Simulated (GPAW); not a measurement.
Zr:

```xyz
2
Lattice="3.2320 0.0000 0.0000 -1.6160 2.7990 0.0000 0.0000 0.0000 5.1470" Properties=species:S:1:pos:R:3 pbc="T T T"
Zr    1.6160    0.9330    3.8603
Zr    0.0000    1.8660    1.2868
```

- Program: GPAW 26.7.0
- Task: relaxation of cell and atoms
- Functional: PBEsol
- Dispersion: D3(BJ)+ATM
- Potentials or basis: PAW data sets generated in the run's folder for this functional
- Cutoff: 600 eV
- Basis: pw
- k mesh: 8 × 8 × 5
- Occupations: fermi-dirac, width 0.05 eV
- Spin: no spin polarisation

At the start: pressure -6.9 GPa; volume 23.28 Å³/atom.

Problem. How do energy, volume and symmetry change on relaxing?

Solution. Over 7 steps the energy falls by 37.9 meV/atom and the volume is 21.60 Å³/atom (-7.2 %); space group P6_3/mmc (No. 194, to 0.05 Å).

The path:
```
step  energy change (eV)  largest force (eV/Å)  pressure (GPa)  volume (Å³)
   1              0.0000                0.0000           -6.91        46.56
   2             -0.0367                0.0000           -5.07        45.57
   3             -0.0735                0.0000            0.28        43.11
   4             -0.0740                0.0000            0.05        43.20
   5             -0.0751                0.0000           -0.28        43.32
   6             -0.0757                0.0000           -0.28        43.29
   7             -0.0758                0.0000           -0.10        43.21
```

Final structure:
```
Zr
1.0
     3.13189    0.00000    0.00000
    -1.56594    2.71229    0.00000
     0.00000    0.00000    5.08630
Zr
2
Direct
  0.66667 0.33333 0.75000
  0.33333 0.66667 0.25000
```

Caveat: the real-space grid changes only in steps as the cell moves; pairwise dispersion overbinds metals, which lowers pressure and volume.

Cost: the GPAW run behind this (2 atoms in its input) needed 72 s of wall time on one thread of Intel Xeon 6975P-C (Granite Rapids). The host was shared with other jobs, which can slow a run.
